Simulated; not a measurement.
# Does relaxation matter for the field gradients of Si with Pb replacing Si?

Start: a supercell of Si (space group P6_3/mmc) built from an entry of the Crystallography Open Database (COD), with all atoms left at the host's positions.

```xyz
48
Lattice="11.3844 0.0000 0.0000 -3.7948 6.5728 0.0000 0.0000 0.0000 12.7099" Properties=species:S:1:pos:R:3 pbc="T T T"
Si    0.0000    0.0000    5.1628
Si   -1.8974    3.2864    5.1628
Si    3.7948    0.0000    5.1628
Si    1.8974    3.2864    5.1628
Si    7.5896    0.0000    5.1628
Si    5.6922    3.2864    5.1628
Si    0.0000    0.0000   11.5177
Si   -1.8974    3.2864   11.5177
Si    3.7948    0.0000   11.5177
Si    1.8974    3.2864   11.5177
Si    7.5896    0.0000   11.5177
Si    5.6922    3.2864   11.5177
Si    0.0000    0.0000    1.1922
Si   -1.8974    3.2864    1.1922
Si    3.7948    0.0000    1.1922
Si    1.8974    3.2864    1.1922
Si    7.5896    0.0000    1.1922
Si    5.6922    3.2864    1.1922
Si    0.0000    0.0000    7.5471
Si   -1.8974    3.2864    7.5471
Si    3.7948    0.0000    7.5471
Si    1.8974    3.2864    7.5471
Si    7.5896    0.0000    7.5471
Si    5.6922    3.2864    7.5471
Pb    0.0000    2.1909    4.3684
Si   -1.8974    5.4773    4.3684
Si    3.7948    2.1909    4.3684
Si    1.8974    5.4773    4.3684
Si    7.5896    2.1909    4.3684
Si    5.6922    5.4773    4.3684
Si    1.8974    1.0955   10.7233
Si    0.0000    4.3819   10.7233
Si    5.6922    1.0955   10.7233
Si    3.7948    4.3819   10.7233
Si    9.4870    1.0955   10.7233
Si    7.5896    4.3819   10.7233
Si    0.0000    2.1909    1.9866
Si   -1.8974    5.4773    1.9866
Si    3.7948    2.1909    1.9866
Si    1.8974    5.4773    1.9866
Si    7.5896    2.1909    1.9866
Si    5.6922    5.4773    1.9866
Si    1.8974    1.0955    8.3415
Si    0.0000    4.3819    8.3415
Si    5.6922    1.0955    8.3415
Si    3.7948    4.3819    8.3415
Si    9.4870    1.0955    8.3415
Si    7.5896    4.3819    8.3415
```

Sites (sets of like atoms) are named by element and the number of their first atom in this list.

The numbers come from a DFT calculation (PBE, plane waves and PAW, scalar-relativistic, 420 eV cutoff, Γ-centred 2×3×2 k-points, Fermi–Dirac smearing 0.01 eV, cell charge -2).

The largest force at the start is 3.7 eV/Å. Relaxing the ions at fixed cell moves them by 0.262 Å at most (atom 37, Si) and 0.077 Å rms.

| site | atom | moved (Å) | first shell before | first shell after | V_zz before (10²¹ V/m²) | η before |
| --- | --- | --- | --- | --- | --- | --- |
| Si1 | 1 | 0.209 | 3 Si at 2.33–2.38 Å, 1 Pb at 2.33 Å | 3 Si at 2.30–2.34 Å, 1 Pb at 2.56 Å | 1.06 | 0.52 |
| Si2 | 2 | 0.202 | 1 Pb at 2.33 Å, 3 Si at 2.33–2.38 Å | 3 Si at 2.29–2.33 Å, 1 Pb at 2.56 Å | 1.09 | 0.48 |
| Si4 | 4 | 0.247 | 3 Si at 2.33–2.38 Å, 1 Pb at 2.33 Å | 3 Si at 2.31–2.34 Å, 1 Pb at 2.57 Å | 1.03 | 0.55 |
| Si13 | 13 | 0.075 | 4 Si at 2.33–2.38 Å | 4 Si at 2.31–2.35 Å | 0.82 | 0.18 |
| Si14 | 14 | 0.080 | 4 Si at 2.33–2.38 Å | 4 Si at 2.31–2.34 Å | 0.82 | 0.18 |
| Si16 | 16 | 0.090 | 4 Si at 2.33–2.38 Å | 4 Si at 2.31–2.35 Å | 0.83 | 0.13 |
| Pb | 25 | 0.053 | 4 Si at 2.33–2.38 Å | 4 Si at 2.56–2.60 Å | 10.33 | 0.06 |
| Si26 | 26 | 0.011 | 4 Si at 2.33–2.38 Å | 4 Si at 2.29–2.37 Å | 0.93 | 0.19 |
| Si37 | 37 | 0.262 | 3 Si at 2.33 Å, 1 Pb at 2.38 Å | 3 Si at 2.31 Å, 1 Pb at 2.60 Å | 0.45 | 0.03 |
| Si48 | 48 | 0.059 | 4 Si at 2.33–2.38 Å | 4 Si at 2.32–2.33 Å | 0.85 | 0.03 |

(1) What are V_zz and η after the relaxation?

Results:

(1) 

| site | atom | V_zz after | η after | change of V_zz |
| --- | --- | --- | --- | --- |
| Si1 | 1 | 1.19 | 0.74 | – |
| Si2 | 2 | 1.26 | 0.77 | – |
| Si4 | 4 | 1.42 | 0.44 | – |
| Si13 | 13 | 0.36 | 0.99 | -0.46 |
| Si14 | 14 | -0.33 | 0.93 | – |
| Si16 | 16 | 0.34 | 0.96 | -0.49 |
| Pb | 25 | 7.10 | 0.49 | -3.23 |
| Si26 | 26 | 1.24 | 0.50 | +0.31 |
| Si37 | 37 | 2.41 | 0.02 | +1.96 |
| Si48 | 48 | 0.26 | 0.70 | -0.59 |

The largest change of V_zz along a kept axis is on Pb, from 10.33 to 7.10. Small gradients that grow severalfold: Si37 (0.45 to 2.41). In per cent, |V_zz| changes by -31 on Pb (all sites that start above 2). Where |V_zz| stays above 0.1 and the axes keep their order, η moves most on Si16, from 0.13 to 0.96. On Si2, Si1, Si4, Si14 the largest principal value lies along another axis in the second run, so the two V_zz can't be compared directly. The table leaves out 38 of the 48 sites, with |V_zz| up to 1.17; their tensors move by 0.48 at most along any direction. The statements above cover all sites. The host's own positions weren't relaxed first, so part of the change far from the defect can be the host's relaxation.

The run isn't spin-polarised, and a state with spin may lie lower. The defect repeats with the cell of 48 atoms, so it feels its images: sites between two images don't show the values beside a lone defect, and zeros or small values of η there can come from the images' arrangement. Si carries a gradient in the pure host already, so the values there aren't the defect's effect alone. A uniform background compensates the cell's charge. The defect cell has no gap above 0.1 eV on its mesh, so the values can hang on the smearing and the k-mesh. Spin–orbit coupling is left out, which by the program's warning shifts gradients at and beside heavy atoms such as Pb by some per cent, and by up to a factor of two.
Before: The neighbours have not yet relaxed around the defect (largest force 3.7 eV/Å), so the values at and beside it are those of a strained start, not of the defect in a real crystal.

Cost: of two timed runs behind this (inputs of 48 atoms), the shorter needed 2.4 min of wall time and the longer 8.5 min, on one thread of Intel Xeon Platinum 8375C (Ice Lake). Launch command: `dft run input.yaml --threads 1 --pin off --max-ram 3072MiB --backend cpu --events-out ev --progress --plain --runs-dir out`. The machines were shared with other jobs. The program was a development build.
